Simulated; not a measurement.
Here is a calculation.

The input input.yaml:

```yaml
crystal:
  lattice:
    - [-1.9814305318, 1.9814305318, 1.9814305318]
    - [1.9814305318, -1.9814305318, 1.9814305318]
    - [1.9814305318, 1.9814305318, -1.9814305318]
  atoms:
    - { symbol: Bi, position: [0.0, 0.0, 0.0] }
kpoints:
  mp_grid: { grid: [9, 9, 9] }
scf:
  occupations: { method: fermi_dirac, width: 0.05 }
hamiltonian:
  xc: pbesol
  pseudopotentials: { kind: all_electron, lapw: { basis_error: 0.001 } }
output:
  forces: true
  stress: true
relax:
  f_tol: 0.02
  max_steps: 60
  cell: { p_target: 30 }
```

Potentials or basis: all-electron LAPW, scalar-relativistic.

Run with:

```bash
$ dft run input.yaml --threads 1 --pin off --max-ram 3072MiB --backend cpu --events-out ev --progress --plain --runs-dir out
```

(1) What does it give for the space group after relaxing (to 0.05 Å)?

(2) Estimate the relaxed volume.

(3) What does it give for the relaxed cell?

## Answers

(1) Im-3m (No. 229).

(2) 22.94 Å³/atom.

(3) a = 3.100 Å, b = 3.100 Å, c = 3.100 Å, α = 109.47°, β = 109.47°, γ = 109.47°.

Caveat: the volume moved by over 15 %.

Cost: the PBEsol cell relaxation behind this took 13 s of wall time on one thread of Arm Neoverse V1, with a peak memory of 0.25 GiB. The host was shared, and the program was a development build.
